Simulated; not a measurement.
Runs of the program on Ca. The typed cell holds 1 atom: a = 3.972 Å, b = 3.893 Å, c = 3.931 Å, α = 61.18°, β = 60.63°, γ = 60.21°.

```tsv
task	level	cutoff (eV)	smearing	gap on the mesh (eV)	pressure (GPa)
single point	PBEsol	83	gaussian 0.1 eV	none	-1.2
atomic charges	r2SCAN+D3(BJ)	82	gaussian 0.1 eV	none	-0.6
band structure	BLYP	83	methfessel-paxton 0.2 eV	-	(a)
single point	PBE	82	gaussian 0.1 eV	none	-0.6
single point	LDA	83	methfessel-paxton 0.2 eV	none	-2.1
```

Alike in all rows: potentials or basis all-electron LAPW, scalar-relativistic; no spin polarisation; cell strained at random at fixed volume; k mesh 8 × 8 × 8; basis error allowed 0.001 eV/atom.

Q: Estimate the missing entries.

A: (a) -0.4.

Caveats: pairwise dispersion overbinds metals, which lowers pressure and volume (some runs); the dispersion damping was fitted for another functional or another form of the correction (some runs).

A gap of «none» marks a metal or a gap under the smearing width.

Cost: 5 timed runs behind this took 11 to 18 s of wall time each (median 16 s), on one thread of Intel Xeon at 2.5 GHz (Skylake/Cascade Lake). The hosts were shared with other jobs. The program was a development build.
